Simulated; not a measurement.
Runs of the program on CSO. Symmetry: Cm, No. 8, monoclinic system. The conventional cell has a = 5.201 Å, b = 7.256 Å, c = 4.245 Å, α = 90.00°, β = 102.67°, γ = 90.00°. S (site symmetry m) has 1 C at 1.56 Å as nearest neighbours. Around O (site symmetry m) lie 1 C at 1.18 Å. C (site symmetry m) is surrounded by 1 O at 1.18 Å. The cell comes from a database or a generator and needn't be the stable form of this composition.

```csv
task,level,potentials or basis,k mesh,cutoff (eV),smearing,basis error allowed,gap on the mesh (eV),V0 of scaled cells (Å³/atom),B0 (GPa),largest force (eV/Å)
single point,PBEsol,"all-electron LAPW, scalar-relativistic",4 × 4 × 4,786,fermi-dirac 0.03 eV,0.002 eV/atom,4.92,-,-,1.01
equation of state,LDA,"all-electron LAPW, scalar-relativistic",7 × 7 × 7,-,fermi-dirac 0.05 eV,0.002 eV/atom,-,(a),66,-
phonons,PBEsol,"all-electron LAPW, scalar-relativistic",7 × 7 × 7,835,fermi-dirac 0.05 eV,0.002 eV/atom,4.91,-,-,1.01
dielectric tensor,PBEsol,all-electron PAW datasets made for the crystal,7 × 7 × 7,940,fixed,-,4.91,-,-,-
equation of state,r2SCAN,"all-electron LAPW, scalar-relativistic",7 × 7 × 7,-,fermi-dirac 0.05 eV,0.002 eV/atom,-,25.35,(b),-
```

Alike in all rows: no spin polarisation; cell as given.

Problem. Estimate the missing entries.

Solution. (a) 25.14; (b) 67.

Caveats: forces of over 1 eV/Å show positions far from the minimum, so gaps and moduli don't describe the material at rest (some runs); the cell was scaled at fixed shape and fractional positions, which overstates the stiffness of a crystal with free parameters, most of all of layers and chains (some runs); an odd mesh through Γ misses points on the zone boundary, where band edges often lie (some runs).

The runs don't all hold the same shells in valence.

Cost: 5 timed runs behind this needed 30 s to 28 min of wall time each (median 17 min), on 2 threads of Arm Neoverse V2. Of these: PBEsol single point (3 atoms), 30 s; LDA equation of state (3 atoms), 17 min; r2SCAN equation of state (3 atoms), 17 min; PBEsol phonon run, 28 min. Launch command of the longest: `dft run input.yaml --threads 2 --pin off --max-ram 8192MiB --backend cpu --events-out ev --progress --plain --runs-dir out`. Each time covers all that its run computed. The hosts were shared, so the times are rough. The program was a development build.
